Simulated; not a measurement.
Space group Fd-3m:1 (No. 227). a = 6.776 Å, b = 6.776 Å, c = 6.776 Å, α = 90.00°, β = 90.00°, γ = 90.00°
```tsv
atom	site	symmetry	x	y	z
Li	8b	-43m	0.0000	0.0000	0.5000
In	8a	-43m	0.5000	0.0000	0.5000
```

Equation of state of this LiIn structure (not necessarily the ground state), with shape and atoms relaxed at each volume where symmetry leaves them free. It has no gap at any of these volumes. Method: DFT PBEsol, scalar-relativistic, plane waves, PAW.

Cutoff 420 eV; k points 12×12×12 on the computed 4-atom cell (Γ-centred); Gaussian smearing, width 0.10 eV; no spin polarisation.

```csv
V (Å³/atom),E − E(largest V) (meV/atom),P (GPa)
17.111,25.51,6.85
17.694,4.59,4.68
18.277,-9.06,2.86
18.861,-16.57,1.32
19.444,-18.97,0.05
20.027,-17.11,-1.02
20.611,-11.72,-1.90
21.389,0.00,-2.87
```

Q: Fit a third-order Birch–Murnaghan equation to E(V).

A: V0 = 19.47 Å³/atom, B0 = 39 GPa, B0' = 5.0.

Time and hardware: 8 of the runs behind this (inputs of 4 atoms) needed 6.3 to 24 s of wall time each (median 7.2 s), on one thread of Arm Neoverse V1. The hosts were shared, and the program was a development build.
